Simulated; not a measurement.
## Al2O3 (P-3m1), a sublattice moved along a line

The calculation used DFT PBE+D3(BJ), scalar-relativistic, plane waves, PAW. Cutoff 420 eV, Γ-centred 12×12×4 k-points, Gaussian smearing of 0.05 eV. No spin polarisation. Energies are free energies at this smearing, counted from the undisturbed cell; pressure is positive in compression.

Zero of the scan (as given, not relaxed at this level; it stands at -2.9 GPa; this form isn't the usual structure):

```
CELL_PARAMETERS angstrom
3.01748 0.00000 0.00000
-1.50874 2.61322 0.00000
0.00000 0.00000 7.57464
ATOMIC_POSITIONS crystal
Al 0.00000 0.00000 0.27795
Al 0.00000 0.00000 0.72205
O 0.33333 0.66667 0.19945
O 0.66667 0.33333 0.80055
O 0.00000 0.00000 0.50000
```

Every O atom is moved by x along the Cartesian unit vector (0.000, -0.608, 0.794); the cell and all other atoms stay fixed.

| x (Å) | ΔE (meV/cell) | force along x on the moved atoms (eV/Å) | pressure (GPa) | gap on the mesh (eV) |
| --- | --- | --- | --- | --- |
| -0.5000 | 7462.2 | 34.51 | 36.7 | 1.10 |
| -0.2500 | 1633.7 | 13.72 | 6.2 | 2.07 |
| 0.0000 | 0.0 | 0.00 | -2.9 | 2.30 |
| 0.1250 | 393.1 | -6.37 | -0.7 | 2.23 |
| 0.3750 | 3899.9 | -22.91 | ? | ? |
| 0.4375 | 5499.8 | -28.39 | 26.6 | 1.59 |

By symmetry 0.5000 repeats -0.5000, -0.3750 repeats 0.3750, 0.2500 repeats -0.2500, -0.1250 repeats 0.1250 in energy; the slope of the energy along the path changes sign there.

Problem. Give the withheld values.

Solution. pressure (GPa) at x (Å) = 0.3750: 18.3; gap on the mesh (eV) at x (Å) = 0.3750: 1.87.

Cost: 6 of the runs behind this (PBE+D3(BJ) single point; inputs of 5 atoms) took 2.9 to 15 s of wall time each (median 12 s), on one thread (processor not recorded). The program was a development build.
